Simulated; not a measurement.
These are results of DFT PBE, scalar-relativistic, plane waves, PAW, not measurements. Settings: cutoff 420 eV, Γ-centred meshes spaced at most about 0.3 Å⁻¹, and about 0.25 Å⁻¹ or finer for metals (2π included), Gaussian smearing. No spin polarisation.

Temperature and zero-point effects are left out.

Two relaxed structures of ReP3:

A.

```cif
data_structure
_symmetry_space_group_name_H-M 'P-6m2'
_symmetry_Int_Tables_number 187
_cell_length_a 3.1014
_cell_length_b 3.1014
_cell_length_c 6.6889
_cell_angle_alpha 90.000
_cell_angle_beta 90.000
_cell_angle_gamma 120.000
_cell_volume 55.72
loop_
_atom_site_label
_atom_site_type_symbol
_atom_site_symmetry_multiplicity
_atom_site_Wyckoff_symbol
_atom_site_fract_x
_atom_site_fract_y
_atom_site_fract_z
_atom_site_occupancy
Re1 Re 1 f 0.66667 0.33333 0.50000 1
P1 P 1 c 0.33333 0.66667 0.00000 1
P2 P 2 g 0.00000 0.00000 0.75229 1
```

B.

```cif
data_structure
_symmetry_space_group_name_H-M 'Pnma'
_symmetry_Int_Tables_number 62
_cell_length_a 15.4521
_cell_length_b 3.1472
_cell_length_c 5.1632
_cell_angle_alpha 90.000
_cell_angle_beta 90.000
_cell_angle_gamma 90.000
_cell_volume 251.09
loop_
_atom_site_label
_atom_site_type_symbol
_atom_site_symmetry_multiplicity
_atom_site_Wyckoff_symbol
_atom_site_fract_x
_atom_site_fract_y
_atom_site_fract_z
_atom_site_occupancy
Re1 Re 4 c 0.65033 0.25000 0.35010 1
P1 P 4 c 0.51307 0.25000 0.14680 1
P2 P 4 c 0.88179 0.25000 0.17874 1
P3 P 4 c 0.79280 0.25000 0.52233 1
```

Question: Which would you expect to be lower, and how large is the difference?

Answer: B is lower, by 0.40 eV/atom. A has space group P-6m2 (No. 187), 13.9 Å³/atom and no gap on its mesh; B has space group Pnma (No. 62), 15.7 Å³/atom and a gap of 0.14 eV. A holds P–P nets (shortest 2.44 Å); B holds P–P chains (shortest 2.22 Å). The lower one is the more open, so pressure narrows the difference. In A, Re has 6 P at 2.46 Å; P on a site of symmetry -6m2 is surrounded by 6 P at 2.44 Å; around P on a site of symmetry 3m lie 3 P at 2.44 Å and 3 Re at 2.46 Å. In B, around Re lie 6 P at 2.37–2.47 Å; around P on its first site lie 3 P at 2.22 Å and 1 Re at 2.37 Å; P on its second site has 2 P at 2.22–2.24 Å and 2 Re at 2.37 Å; 1 more site not described. Origin: A, invented; B, reached from a Materials Project cell.

Spin–orbit coupling, which can matter for Re, is left out. Kohn–Sham gaps at this level usually fall short of measured ones. Cells relaxed within their symmetry can be saddle points.
